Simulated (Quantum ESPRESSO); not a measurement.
**ZrPbO3 in Quantum ESPRESSO: the effect of target pressure**

Crystal: ZrPbO3.

```xyz
5
Lattice="4.2089 0.0000 0.0000 0.0000 4.2089 0.0000 0.0000 0.0000 4.2089" Properties=species:S:1:pos:R:3 pbc="T T T"
Pb    2.1045    2.1045    2.1045
Zr    0.0000    0.0000    0.0000
O     0.0000    2.1045    0.0000
O     0.0000    0.0000    2.1045
O     2.1045    0.0000    0.0000
```

The cell is a database's computed one.

Alike in all runs:

| Quantity | Value |
| --- | --- |
| Program | Quantum ESPRESSO 7.5 |
| Task | relaxation of cell and atoms |
| Functional | PBEsol |
| Potentials or basis | GBRV 1.5 PBEsol |
| Cutoff | 707 eV |
| Density cutoff | 5633 eV |
| k mesh | 6 × 6 × 6 |
| Occupations | fermi-dirac, width 0.05 eV |
| Spin | no spin polarisation |

Each run relaxes the cell or the atoms first.

```tsv
target pressure	relaxed volume (Å³/atom)
0 GPa	14.19
2 GPa	?
5 GPa	13.80
10 GPa	13.47
20 GPa	12.90
30 GPa	12.44
```

Q: What does the run with target pressure 2 GPa give?

A: Relaxed volume 14.03 Å³/atom.

Worked out: In Murnaghan's law V^(-B') rises as a straight line in P. The other rows fit best with B' = 4.1, V0 = 14.19 Å³/atom and B0 = 172 GPa, which gives 14.03 Å³/atom at 2 GPa, against the run's 14.03.

Caveats: the volume moved by over 15 % at a fixed basis, so the end points are rough (some runs).

Timing: 6 timed runs behind this (PBEsol cell relaxation; inputs of 5 atoms) took 4 to 5.3 min of wall time each (median 4.3 min), on 2 MPI ranks of Intel Xeon at 2.5 GHz (Skylake/Cascade Lake). Launch command: `OMP_NUM_THREADS=1 mpirun -n 2 pw.x -nk 2 -in pw.in > pw.out`. The hosts were shared with other jobs, which can slow a run.
